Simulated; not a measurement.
Bulk crystal (GaAs) after relaxation:

```cif
data_structure
_symmetry_space_group_name_H-M 'P6_3mc'
_symmetry_Int_Tables_number 186
_cell_length_a 3.9472
_cell_length_b 3.9472
_cell_length_c 6.5121
_cell_angle_alpha 90.000
_cell_angle_beta 90.000
_cell_angle_gamma 120.000
_cell_volume 87.87
loop_
_atom_site_label
_atom_site_type_symbol
_atom_site_symmetry_multiplicity
_atom_site_Wyckoff_symbol
_atom_site_fract_x
_atom_site_fract_y
_atom_site_fract_z
_atom_site_occupancy
Ga1 Ga 2 b 0.33333 0.66667 0.00010 1
As1 As 2 b 0.33333 0.66667 0.37390 1
```

Miller indices refer to the conventional cell of P6_3mc (No. 186), a = 3.947 Å, b = 3.947 Å, c = 6.512 Å, α = 90.00°, β = 90.00°, γ = 120.00°. The bulk's gap is 0.50 eV.

The (100) slab of 8 planes, 11.4 Å thick with 15 Å of vacuum as cut; outer planes GaAs (top) and GaAs (bottom).

Method: DFT LDA, scalar-relativistic, plane waves, PAW. Plane waves to 420 eV, a k mesh through Γ of 9×6×1 on the computed 16-atom cell and Gaussian smearing (0.05 eV); no spin polarisation. The cell repeats along c with a dipole correction in the vacuum.

Results for the relaxed slab:

For the relaxed slab, the surface energy (mean of both faces) is 0.68 J/m², the gap of the slab on the mesh is 0.84 eV and the bulk valence band top under the vacuum level is 4.92 eV. The bulk conduction band bottom under the vacuum level is 4.43 eV.

Relaxation lowers the energy by 0.428 J/m² a face; the largest move is 0.610 Å.

| plane (bottom to top) | atoms | spacing to next, bulk (Å) | relaxed (Å) | change (%) | rumpling (Å) |
| --- | --- | --- | --- | --- | --- |
| 1 | GaAs | 1.139 | 0.957 | -16.0 | 0.765 |
| 2 | GaAs | 2.279 | 2.325 | +2.0 | 0.068 |
| 3 | GaAs | 1.139 | 1.138 | -0.2 | 0.043 |
| 4 | GaAs | 2.279 | 2.286 | +0.3 | 0.028 |
| 5 | GaAs | 1.139 | 1.138 | -0.2 | 0.028 |
| 6 | GaAs | 2.279 | 2.325 | +2.0 | 0.043 |
| 7 | GaAs | 1.139 | 0.957 | -16.0 | 0.068 |
| 8 | GaAs |  |  |  | 0.765 |

An odd mesh misses points on the zone edge, so a gap read on it can be too wide. Gaps are read on the k points sampled, so a band crossing between them can be missed.

The reference crystal is the wurtzite form of GaAs, which isn't its usual structure.

Cost: 4 runs of about 36 core-minutes in all, on Intel Xeon Platinum 8259CL (Skylake/Cascade Lake) (shared hosts).